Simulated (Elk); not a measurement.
# TiMo (Cmmm) in Elk: notebook, part 2 of 2

Elk 11.2.3 (patched build).

**8. Wannier functions, PBE, spin-orbit coupling, no magnetisation**

elk_wannier.in reads:

```
tasks
  550

xctype
  20

rgkmax
  8.0

gmaxvr
  14.0

lmaxapw
  10

lmaxo
  10

nrmtscf
  1.5

nempty
  14

epspot
  1e-06

epsengy
  1e-05

maxscl
  120

stype
  3

swidth
  0.001837466

spinorb
  .true.

tshift
  .false.

seedname
  wannier

idxw90
  17-64

projw90
  .true.

lprojw90
  1 0 1 2 -1
  2 0 1 2 -1

num_iter
  1500

dis_num_iter
  600

xlwin
  conv_tol = 1e-9
  conv_window = 4
  num_print_cycles = 50
  dis_froz_max = 2.0
  dis_mix_ratio = 0.7

sppath
  './'

avec
  3.01141463987 -4.46055271498 0.00000000000
  3.01141463987 4.46055271498 0.00000000000
  0.00000000000 0.00000000000 8.03269947348

atoms
  2
  'Mo.in'
  1
  0.0000000000 0.0000000000 0.0000000000   0.000 0.000 0.000
  'Ti.in'
  1
  0.5000000000 0.5000000000 0.5000000000   0.000 0.000 0.000

ngridk
  7 7 4
```

Mo.in reads:

```
 'Mo'                                       : spsymb
 'molybdenum'                               : spname
  -42.0000                                  : spzn
   174887.9214                              : spmass
  0.308607E-06    2.5000    48.6428    600    : rminsp, rmt, rmaxsp, nrmt
  15                                        : nstsp
   1   0   1   2.00000  T                   : nsp, lsp, ksp, occsp, spcore
   2   0   1   2.00000  T
   2   1   1   2.00000  T
   2   1   2   4.00000  T
   3   0   1   2.00000  T
   3   1   1   2.00000  T
   3   1   2   4.00000  T
   3   2   2   4.00000  T
   3   2   3   6.00000  T
   4   0   1   2.00000  F
   4   1   1   2.00000  F
   4   1   2   4.00000  F
   4   2   2   3.00000  F
   4   2   3   2.00000  F
   5   0   1   1.00000  F
   1                                        : apword
    0.1500   0  F                           : apwe0, apwdm, apwve
   0                                        : nlx
   6                                        : nlorb
   0   2                                    : lorbl, lorbord
    0.1500   0  F                           : lorbe0, lorbdm, lorbve
    0.1500   1  F
   1   2                                    : lorbl, lorbord
    0.1500   0  F                           : lorbe0, lorbdm, lorbve
    0.1500   1  F
   2   2                                    : lorbl, lorbord
    0.1500   0  F                           : lorbe0, lorbdm, lorbve
    0.1500   1  F
   0   2                                    : lorbl, lorbord
    0.1500   0  F                           : lorbe0, lorbdm, lorbve
   -2.3643   0  T
   1   2                                    : lorbl, lorbord
    0.1500   0  F                           : lorbe0, lorbdm, lorbve
   -1.3863   0  T
   2   2                                    : lorbl, lorbord
    0.1500   0  F                           : lorbe0, lorbdm, lorbve
   -0.1404   0  T
```

Ti.in reads:

```
 'Ti'                                       : spsymb
 'titanium'                                 : spname
  -22.0000                                  : spzn
   87256.20317                              : spmass
  0.426401E-06    2.3000    49.1981    500    : rminsp, rmt, rmaxsp, nrmt
   9                                        : nstsp
   1   0   1   2.00000  T                   : nsp, lsp, ksp, occsp, spcore
   2   0   1   2.00000  T
   2   1   1   2.00000  T
   2   1   2   4.00000  T
   3   0   1   2.00000  F
   3   1   1   2.00000  F
   3   1   2   4.00000  F
   3   2   2   2.00000  F
   4   0   1   2.00000  F
   1                                        : apword
    0.1500   0  F                           : apwe0, apwdm, apwve
   0                                        : nlx
   5                                        : nlorb
   0   2                                    : lorbl, lorbord
    0.1500   0  F                           : lorbe0, lorbdm, lorbve
    0.1500   1  F
   1   2                                    : lorbl, lorbord
    0.1500   0  F                           : lorbe0, lorbdm, lorbve
    0.1500   1  F
   2   2                                    : lorbl, lorbord
    0.1500   0  F                           : lorbe0, lorbdm, lorbve
    0.1500   1  F
   0   2                                    : lorbl, lorbord
    0.1500   0  F                           : lorbe0, lorbdm, lorbve
   -2.2872   0  T
   1   2                                    : lorbl, lorbord
    0.1500   0  F                           : lorbe0, lorbdm, lorbve
   -1.4164   0  T
```

elk_ground_state.in reads:

```
tasks
  0

xctype
  20

rgkmax
  8.0

gmaxvr
  14.0

lmaxapw
  10

lmaxo
  10

nrmtscf
  1.5

nempty
  14

epspot
  1e-06

epsengy
  1e-05

maxscl
  120

stype
  3

swidth
  0.001837466

spinorb
  .true.

tshift
  .false.

sppath
  './'

avec
  3.01141463987 -4.46055271498 0.00000000000
  3.01141463987 4.46055271498 0.00000000000
  0.00000000000 0.00000000000 8.03269947348

atoms
  2
  'Mo.in'
  1
  0.0000000000 0.0000000000 0.0000000000   0.000 0.000 0.000
  'Ti.in'
  1
  0.5000000000 0.5000000000 0.5000000000   0.000 0.000 0.000

ngridk
  7 7 4
```

wannier.win reads:

```
length_unit = bohr
num_wann =        36
num_bands =       48
num_iter =     1500
dis_num_iter =      600

trial_step =   0.1000000000E-02

spinors = true
spn_formatted = true

begin unit_cell_cart
bohr
   3.011414640      -4.460552715       0.000000000    
   3.011414640       4.460552715       0.000000000    
   0.000000000       0.000000000       8.032699473    
end unit_cell_cart

begin atoms_frac
 Mo   0.000000000       0.000000000       0.000000000    
 Ti  0.5000000000      0.5000000000      0.5000000000    
end atoms_frac

begin projections
 Mo:l=0;l=1;l=2
 Ti:l=0;l=1;l=2
end projections

mp_grid =      7     7     4

begin kpoints
   0.000000000       0.000000000       0.000000000    
  0.1428571429       0.000000000       0.000000000    
  0.2857142857       0.000000000       0.000000000    
  0.4285714286       0.000000000       0.000000000    
  0.1428571429      0.1428571429       0.000000000    
  0.2857142857      0.1428571429       0.000000000    
[... 188 lines left out ...]
  0.7142857143       0.000000000       0.000000000    
  0.5714285714       0.000000000       0.000000000    
end kpoints

  conv_tol = 1e-9
  conv_window = 4
  num_print_cycles = 50
  dis_froz_max = 2.0
  dis_mix_ratio = 0.7
```

Potentials or basis: APW+lo.

Command:

```bash
export OMP_NUM_THREADS=2; cp elk_ground_state.in elk.in; elk; cp elk_wannier.in elk.in; elk; wannier90.x wannier
```

INFO.OUT:

```text
┌─────────────────────────┐
│ Elk code version 11.2.3 │
└─────────────────────────┘

All units are atomic (Hartree, Bohr, etc.)

┌─────────────────────────────────────────────────┐
│ Ground-state run starting from atomic densities │
└─────────────────────────────────────────────────┘

Lattice vectors :
   3.011414640      -4.460552715       0.000000000
   3.011414640       4.460552715       0.000000000
   0.000000000       0.000000000       8.032699473

Reciprocal lattice vectors :
   1.043228193     -0.7043056891       0.000000000
   1.043228193      0.7043056891      -0.000000000
  -0.000000000       0.000000000      0.7822009684

Unit cell volume      :    215.7996561
Brillouin zone volume :    1.149446750

Muffin-tin inner radius fraction :   0.1000000000E-01

Nuclei treated as point charges

Species : 1 (Mo)
 parameters loaded from : Mo.in
 name : molybdenum
 nuclear charge    :   -42.00000000
 electronic charge :    42.00000000
 atomic mass :    174887.9214
 muffin-tin radius :    2.500000000
 number of radial points in muffin-tin :    897
 inner part over the whole radius :   0.9989462742E-02
 number on inner part of muffin-tin    :    644
 approximate nuclear radius :   0.8334154960E-04
 number of mesh points to nuclear radius :    331
 atomic positions (lattice), magnetic fields (Cartesian) :
  1 :   0.00000000  0.00000000  0.00000000    0.00000000  0.00000000  0.00000000

Species : 2 (Ti)
 parameters loaded from : Ti.in
 name : titanium
 nuclear charge    :   -22.00000000
 electronic charge :    22.00000000
 atomic mass :    87256.20317
 muffin-tin radius :    2.300000000
 number of radial points in muffin-tin :    749
 inner part over the whole radius :   0.9906971669E-02
 number on inner part of muffin-tin    :    532
 approximate nuclear radius :   0.6805665174E-04
 number of mesh points to nuclear radius :    259
 atomic positions (lattice), magnetic fields (Cartesian) :
  1 :   0.50000000  0.50000000  0.50000000    0.00000000  0.00000000  0.00000000

Total number of atoms per unit cell :    2
Total muffin-tin volume :    116.4148574
 ratio of muffin-tin to unit cell volume :   0.5394580300

Spin treatment :
 spin-polarised
 spin-orbit coupling
 global magnetic field (Cartesian) :    0.000000000       0.000000000       0.000000000
 non-collinear magnetisation

Number of Bravais lattice symmetries :    8
Number of crystal symmetries         :    8
Crystal has inversion symmetry
Real symmetric eigensolver will be used

k-point grid :      7     7     4
k-point offset :    0.000000000       0.000000000       0.000000000
k-point set is reduced with full crystal symmetry group
Total number of k-points :       48

Muffin-tin radius times maximum |G+k| :    8.000000000
 using average radius
Maximum |G+k| for APW functions       :    3.333333333
Maximum (1/2)|G+k|²                   :    5.555555556
Maximum |G| for potential and density :    14.00000000
Constant for pseudocharge density :    9
 order of it for each species :   16  16
 order of it for pair densities of each species (exact exchange by exxq0 0: 20) :   14  12
Radial integration step length :    1

G-vector grid sizes :     24    24    36
Number of G-vectors :     9973

Maximum angular momentum used for
 APW functions            :   10
 outer part of muffin-tin :   10
 inner part of muffin-tin :    2

Total nuclear charge    :   -64.00000000
Total core charge       :    38.00000000
Total valence charge    :    26.00000000
Total excess charge     :    0.000000000
Total electronic charge :    64.00000000

Effective Wigner radius, rₛ :   0.9302379543

Number of empty states         :     28
Total number of valence states :     84
Total number of core states    :     38

Third-order local-orbitals added for an l without core states : T
Total number of local-orbitals :     36

Exchange-correlation functional :     20     0     0
 Perdew-Burke-Ernzerhof, Phys. Rev. Lett. 77, 3865 (1996)
 gradient requirement :    1
 generalised gradient approximation (GGA)
[... 18 lines left out ...]

Energies :
 Fermi                       :     0.26254495050092
 sum of occupied eigenvalues :     -2905.9650807887
 electron kinetic            :      5054.7814817287
 core electron kinetic       :      4895.7906649101
 Coulomb                     :     -9792.8243118972
 Coulomb potential           :     -7753.1176949182
 nuclear-nuclear             :     -648.47627213368
 electron-nuclear            :     -10553.783449631
 Madelung                    :     -5916.2654644381
 xc potential                :     -207.62886759922
 xc effective B-field        :    -0.12169899338504E-09
 external B-field            :      0.0000000000000
 exchange                    :     -162.60683412156
 correlation                 :     -3.1676451426826
 electron entropic           :    -0.84555545453621E-03
 total energy                :     -4903.8181549883
 (external B-field energy excluded from total)
[... 23 lines left out ...]
Moments :
 interstitial                :  -0.5973421287E-28 -0.2383042112E-26  0.1993457806E-26
 muffin-tins
  species : 1 (Mo)
   atom 1                    :   0.3552194048E-23  0.5216446848E-24   0.000000000
  species : 2 (Ti)
   atom 1                    :  -0.6290245493E-25  0.2217480818E-24   0.000000000
 total in muffin-tins        :   0.3489291593E-23  0.7433927666E-24   0.000000000
 total moment                :   0.3489231859E-23  0.7410097245E-24  0.1993457806E-26

┌─────────────────┐
│ Loop number : 2 │
└─────────────────┘

Energies :
 Fermi                       :     0.26407149322428
 sum of occupied eigenvalues :     -2906.0311796960
 electron kinetic            :      5054.9119178435
 core electron kinetic       :      4895.7984529417
 Coulomb                     :     -9793.0086402915
 Coulomb potential           :     -7752.7349706169
 nuclear-nuclear             :     -648.47627213368
 electron-nuclear            :     -10554.543932022
 Madelung                    :     -5916.6411549831
 xc potential                :     -208.20812692268
 xc effective B-field        :    -0.13061778095221E-09
 external B-field            :      0.0000000000000
 exchange                    :     -162.61028750069
 correlation                 :     -3.1677532580202
 electron entropic           :    -0.82205002051209E-03
 total energy                :     -4903.8755852567
 (external B-field energy excluded from total)
[... 23 lines left out ...]
Moments :
 interstitial                :  -0.4121824332E-25 -0.2290521078E-25 -0.2742574835E-26
 muffin-tins
  species : 1 (Mo)
   atom 1                    :   0.8574375852E-23 -0.4694748096E-23   0.000000000
  species : 2 (Ti)
   atom 1                    :   0.1690292927E-24 -0.1037499129E-23   0.000000000
 total in muffin-tins        :   0.8743405145E-23 -0.5732247225E-23   0.000000000
 total moment                :   0.8702186901E-23 -0.5755152436E-23 -0.2742574835E-26

RMS change in Kohn-Sham potential (target) :   0.1387156802     (  0.1000000000E-05)
Absolute change in total energy (target)   :   0.5743026847E-01 (  0.1000000000E-04)

[... 15 loops left out; their totals and residuals stand in TOTENERGY.OUT and RMSDVS.OUT ...]

┌──────────────────┐
│ Loop number : 18 │
└──────────────────┘

Energies :
 Fermi                       :     0.39112350169027
 sum of occupied eigenvalues :     -2901.4019202603
 electron kinetic            :      5060.3425371933
 core electron kinetic       :      4895.3919652014
 Coulomb                     :     -9797.6299060673
 Coulomb potential           :     -7745.5208204350
 nuclear-nuclear             :     -648.47627213368
 electron-nuclear            :     -10571.305670140
 Madelung                    :     -5924.8694958498
 xc potential                :     -216.22363701841
 xc effective B-field        :    -0.20902865596457E-09
 external B-field            :      0.0000000000000
 exchange                    :     -162.96180240928
 correlation                 :     -3.1658452614246
 electron entropic           :    -0.60821056321161E-03
 total energy                :     -4903.4156247553
 (external B-field energy excluded from total)
[... 23 lines left out ...]
Moments :
 interstitial                :   0.5959092962E-23  0.1569899819E-23  0.2098683660E-23
 muffin-tins
  species : 1 (Mo)
   atom 1                    :  -0.3264403459E-23 -0.2378455116E-23   0.000000000
  species : 2 (Ti)
   atom 1                    :   0.1593791767E-25 -0.9912091614E-24   0.000000000
 total in muffin-tins        :  -0.3248465541E-23 -0.3369664278E-23   0.000000000
 total moment                :   0.2710627421E-23 -0.1799764459E-23  0.2098683660E-23

RMS change in Kohn-Sham potential (target) :   0.8150280039E-07 (  0.1000000000E-05)
Absolute change in total energy (target)   :   0.6116634722E-05 (  0.1000000000E-04)

Convergence targets achieved

┌──────────────────┐
│ Loop number : 19 │
└──────────────────┘

Energies :
 Fermi                       :     0.39112349826203
 sum of occupied eigenvalues :     -2901.4019200587
 electron kinetic            :      5060.3425366593
 core electron kinetic       :      4895.3919649563
 Coulomb                     :     -9797.6299056598
 Coulomb potential           :     -7745.5208217561
 nuclear-nuclear             :     -648.47627213368
 electron-nuclear            :     -10571.305667980
 Madelung                    :     -5924.8694947817
 xc potential                :     -216.22363496165
 xc effective B-field        :    -0.20902866008158E-09
 external B-field            :      0.0000000000000
 exchange                    :     -162.96180240094
 correlation                 :     -3.1658452608928
 electron entropic           :    -0.60821060291298E-03
 total energy                :     -4903.4156248729
 (external B-field energy excluded from total)
[... 23 lines left out ...]
Moments :
 interstitial                :  -0.1394895032E-22  0.3090690255E-23  0.1270975654E-23
 muffin-tins
  species : 1 (Mo)
   atom 1                    :  -0.1560995963E-22 -0.1412903333E-23   0.000000000
  species : 2 (Ti)
   atom 1                    :  -0.4238081697E-24 -0.5019996541E-24   0.000000000
 total in muffin-tins        :  -0.1603376780E-22 -0.1914902987E-23   0.000000000
 total moment                :  -0.2998271813E-22  0.1175787268E-23  0.1270975654E-23

┌──────────────────────────────┐
│ Self-consistent loop stopped │
└──────────────────────────────┘

Wrote STATE.OUT
```

What came out:

```yaml
Free_energy: -133428.7365 eV
Band_gap_on_the_k_mesh: none (metal or under the smearing width)
Total_Wannier_spread: 53.67 Å² over 36 functions
Density_of_states_at_the_Fermi_level: 2.01 states/eV per cell
```

Wannier centres (Å) and spreads (Å²):
| function | x | y | z | spread |
| --- | --- | --- | --- | --- |
| 1 | -0.005 | 0.855 | -0.260 | 1.877 |
| 2 | -0.003 | 0.862 | -0.268 | 1.878 |
| 3 | 0.000 | -0.416 | 0.788 | 2.119 |
| 4 | 0.002 | -0.351 | 0.803 | 2.155 |
| 5 | 0.790 | 0.047 | 0.003 | 1.873 |
| 6 | 0.788 | 0.044 | 0.001 | 1.872 |
| 7 | 0.002 | -0.751 | -0.571 | 2.036 |
| 8 | 0.001 | -0.778 | -0.530 | 2.023 |
| 9 | 0.002 | -0.024 | -0.164 | 1.160 |
| 10 | 0.002 | -0.015 | -0.195 | 1.225 |
| 11 | 0.000 | 0.000 | 0.005 | 0.943 |
| 12 | -0.001 | 0.001 | 0.005 | 0.943 |
| 13 | -0.003 | 0.202 | 0.203 | 1.334 |
| 14 | -0.002 | 0.171 | 0.184 | 1.269 |
| 15 | -0.792 | 0.038 | 0.003 | 1.873 |
| 16 | -0.794 | 0.037 | 0.003 | 1.887 |
| 17 | 0.003 | -0.014 | 0.000 | 0.932 |
| 18 | 0.003 | -0.013 | 0.000 | 0.932 |
| 19 | 1.655 | 0.878 | 2.012 | 1.814 |
| 20 | 1.646 | 0.879 | 1.978 | 1.819 |
| 21 | 1.597 | -0.445 | 2.854 | 2.232 |
| 22 | 1.602 | -0.374 | 2.863 | 2.296 |
| 23 | 0.831 | 0.090 | 2.125 | 1.753 |
| 24 | 0.831 | 0.084 | 2.125 | 1.756 |
| 25 | 1.601 | -0.700 | 1.525 | 2.097 |
| 26 | 1.598 | -0.739 | 1.572 | 2.071 |
| 27 | 1.592 | -0.034 | 2.039 | 0.809 |
| 28 | 1.593 | -0.031 | 2.022 | 0.843 |
| 29 | 1.591 | 0.001 | 2.128 | 0.665 |
| 30 | 1.590 | 0.001 | 2.130 | 0.665 |
| 31 | 1.595 | 0.118 | 2.193 | 0.902 |
| 32 | 1.595 | 0.111 | 2.188 | 0.867 |
| 33 | 2.300 | 0.026 | 2.135 | 1.663 |
| 34 | 2.303 | 0.030 | 2.127 | 1.672 |
| 35 | 1.577 | -0.018 | 2.125 | 0.708 |
| 36 | 1.580 | -0.016 | 2.125 | 0.706 |

Caveat: the k mesh is coarse (spacing up to 0.37 Å⁻¹), so the values aren't converged; the spread hadn't reached its minimum; spin-orbit coupling enters by a second variation, which tends to give splittings of heavy p shells too low and no reliable volumes.
